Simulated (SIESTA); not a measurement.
# MoSe2 (R3m) in SIESTA: notebook, part 2 of 2

SIESTA 5.4.2. Earlier steps stand in the parts before.

## Step 3: Band structure, PBEsol

Contents of MoSe2.fdf:

```
SystemName                      MoSe2
SystemLabel                     MoSe2
NumberOfSpecies                 2
NumberOfAtoms                   3
%block ChemicalSpeciesLabel
  1  42 Mo
  2  34 Se
%endblock ChemicalSpeciesLabel

LatticeConstant                 1.0 Ang
%block LatticeVectors
     1.6600684646     0.9584409749     6.8597863850
    -1.6600684646     0.9584409749     6.8597863850
     0.0000000000    -1.9168819498     6.8597863850
%endblock LatticeVectors
AtomicCoordinatesFormat         Fractional
%block AtomicCoordinatesAndAtomicSpecies
     0.6667599600     0.6667599600     0.6667599600  1  Mo
     0.2530624500     0.2530624500     0.2530624500  2  Se
     0.4138445900     0.4138445900     0.4138445900  2  Se
%endblock AtomicCoordinatesAndAtomicSpecies

%block kgrid.MonkhorstPack
    9   0   0  0.0
    0   9   0  0.0
    0   0   9  0.0
%endblock kgrid.MonkhorstPack
XC.Functional                   GGA
XC.Authors                      PBEsol
PAO.BasisSize                   DZP
PAO.EnergyShift                 0.003 Ry
Mesh.Cutoff                     800 Ry
OccupationFunction              FD
ElectronicTemperature           0.05 eV
MaxSCFIterations                120
SCF.MustConverge                false
SCF.Mixer.Method                Pulay
SCF.Mixer.Weight                0.25
SCF.Mixer.History               8
SCF.DM.Tolerance                5.0e-05
SCF.H.Tolerance                 1.0e-03 eV
WriteForces                     true
Charge.Mulliken                 end
BandLinesScale                  ReciprocalLatticeVectors
%block BandLines
    1    0.000000   0.000000   0.000000  \Gamma
   13    0.500000   0.000000   0.000000  L
    8    0.500000   0.179681  -0.179681  B1
    1    0.820319   0.500000   0.179681  B
   14    0.500000   0.500000   0.500000  Z
    5    0.000000   0.000000   0.000000  \Gamma
   15    0.339840   0.000000  -0.339840  X
    1    0.660160   0.339840   0.000000  Q
    7    0.500000   0.500000   0.000000  F
    2    0.660160   0.660160   0.179681  P1
   13    0.500000   0.500000   0.500000  Z
    1    0.500000   0.000000   0.000000  L
    4    0.820319   0.339840   0.339840  P
%endblock BandLines
%block PAO.Basis
  Mo 5
  n=4 0 2
    3.234 0.000
  n=5 0 2
    8.897 0.000
  n=4 1 2
    3.729 0.000
  n=5 1 1
    8.897
  n=4 2 2
    6.735 0.000
  Se 4
  n=4 0 2
    5.129 0.000
  n=4 1 2
    6.708 0.000
  n=3 2 2
    2.662 0.000
  n=4 2 1
    6.708
%endblock PAO.Basis
```

Potentials or basis: PseudoDojo 0.4 standard (PBEsol files), DZP (energy shift 0.003 Ry; two zetas on semicore shells).

Command:

```sh
$ siesta < MoSe2.fdf > MoSe2.out 2>&1
```

MoSe2.out:

```text
Version         : 5.4.2

[... 6 lines left out ...]
 NOTE: Please see the manual for full details and compatibility measures.

reinit: Reading from standard input
reinit: Dumping input in INPUT_TMP.95696
************************** Dump of input data file ****************************
SystemName                      MoSe2
SystemLabel                     MoSe2
NumberOfSpecies                 2
NumberOfAtoms                   3
%block ChemicalSpeciesLabel
  1  42 Mo
  2  34 Se
%endblock ChemicalSpeciesLabel
LatticeConstant                 1.0 Ang
%block LatticeVectors
     1.6600684646     0.9584409749     6.8597863850
    -1.6600684646     0.9584409749     6.8597863850
     0.0000000000    -1.9168819498     6.8597863850
%endblock LatticeVectors
AtomicCoordinatesFormat         Fractional
%block AtomicCoordinatesAndAtomicSpecies
     0.6667599600     0.6667599600     0.6667599600  1  Mo
     0.2530624500     0.2530624500     0.2530624500  2  Se
     0.4138445900     0.4138445900     0.4138445900  2  Se
%endblock AtomicCoordinatesAndAtomicSpecies
%block kgrid.MonkhorstPack
    9   0   0  0.0
    0   9   0  0.0
    0   0   9  0.0
%endblock kgrid.MonkhorstPack
[... 787 lines left out ...]

Basis Enthalpy Calculation:
    Basis Pressure for species 1(Mo) :      0.2000000 GPa
    Basis Pressure for species 2(Se) :      0.2000000 GPa

    Orbital volume contribution        =           3.027760 eV
    (Free)E + p_basis*V_orbitals       =       -8500.793136 eV
    (Free)Eharris+ p_basis*V_orbitals  =       -8500.793136 eV

mulliken: Atomic and Orbital Populations:

Species: Mo
Atom  Qatom  Qorb
               4s      4s      5s      5s      4py     4pz     4px     4py
               4pz     4px     5py     5pz     5px     4dxy    4dyz    4dz2
               4dxz    4dx2-y2 4dxy    4dyz    4dz2    4dxz    4dx2-y2
   1 13.695   1.877   0.054  -0.130   0.542   1.898   1.902   1.898   0.093
              0.091   0.093   0.120   0.195   0.120   1.098   0.849   1.255

              0.849   1.098  -0.101   0.070  -0.145   0.070  -0.101

Species: Se
Atom  Qatom  Qorb
               4s      4s      4py     4pz     4px     4py     4pz     4px
               3dxy    3dyz    3dz2    3dxz    3dx2-y2 3dxy    3dyz    3dz2
               3dxz    3dx2-y2 4dxy    4dyz    4dz2    4dxz    4dx2-y2
   2 16.145   1.848   0.031   1.265   1.403   1.265   0.018   0.045   0.018
              2.002   1.999   2.003   1.999   2.002   0.002   0.003   0.002

              0.003   0.002   0.047   0.042   0.057   0.042   0.047
   3 16.160   1.845   0.032   1.270   1.408   1.270   0.015   0.042   0.015
              2.002   2.000   2.003   2.000   2.002   0.002   0.003   0.002

              0.003   0.002   0.048   0.043   0.061   0.043   0.048

mulliken: Qtot =       46.000

Mulliken Atomic Populations:
Atom #   charge [q] valence [e]  Species
     1     0.304937   13.695063  Mo
     2    -0.145014   16.145014  Se
     3    -0.159923   16.159923  Se
 Total     0.000000

Job completed
```

Wall time 6.1 min (1 thread of Arm Neoverse V1, shared host); peak memory 1.5 GiB.

Results:

| Item | Value |
| --- | --- |
| Free energy | -8503.8209 eV |
| Pressure | 1.4 GPa |
| Largest force | 0.654 eV/Å |
| Band gap on the k mesh | 1.12 eV, indirect (least direct gap 1.42 eV) |
| Band gap along the path | 1.12 eV, indirect (least direct gap 1.43 eV) |

Forces on the atoms (eV/Å):
```
Mo   0.000  0.000  0.033
Se   0.000  0.000 -0.654
Se   0.000  0.000  0.620
```

Levels at the corners of the path, in eV from the valence-band top:
| point | band 19 | band 20 | band 21 | band 22 | band 23 | band 24 | band 25 | band 26 | band 27 | band 28 |
| --- | --- | --- | --- | --- | --- | --- | --- | --- | --- | --- |
| Γ | -2.57 | -1.50 | -1.50 | -1.06 | -0.80 | 2.65 | 2.65 | 2.91 | 2.91 | 5.64 |
| L | -4.26 | -3.16 | -1.90 | -1.03 | -0.96 | 1.57 | 1.92 | 3.62 | 3.76 | 5.42 |
| B1 | -4.26 | -3.73 | -3.28 | -2.30 | -0.32 | 1.14 | 2.48 | 2.84 | 4.09 | 6.55 |
| B | -4.26 | -3.73 | -3.28 | -2.30 | -0.32 | 1.14 | 2.48 | 2.84 | 4.09 | 6.55 |
| Z | -2.57 | -2.57 | -1.48 | -1.48 | 0.00 | 2.71 | 2.71 | 2.83 | 2.83 | 6.38 |
| Γ | -2.57 | -1.50 | -1.50 | -1.06 | -0.80 | 2.65 | 2.65 | 2.91 | 2.91 | 5.64 |
| X | -4.30 | -3.73 | -3.26 | -2.32 | -0.31 | 1.12 | 2.48 | 2.84 | 4.10 | 6.47 |
| Q | -4.30 | -3.73 | -3.26 | -2.32 | -0.31 | 1.12 | 2.48 | 2.84 | 4.10 | 6.47 |
| F | -4.05 | -3.14 | -2.28 | -1.07 | -0.90 | 1.55 | 2.01 | 3.24 | 3.96 | 6.12 |
| P1 | -4.10 | -3.14 | -2.20 | -1.05 | -0.92 | 1.55 | 2.02 | 3.28 | 3.90 | 5.72 |
| Z | -2.57 | -2.57 | -1.48 | -1.48 | 0.00 | 2.71 | 2.71 | 2.83 | 2.83 | 6.38 |
| L | -4.26 | -3.16 | -1.90 | -1.03 | -0.96 | 1.57 | 1.92 | 3.62 | 3.76 | 5.42 |
| P | -4.10 | -3.14 | -2.20 | -1.05 | -0.92 | 1.55 | 2.02 | 3.28 | 3.90 | 5.72 |

Caveat: the basis of atomic orbitals isn't converged, which shifts pressures, moduli and gaps.
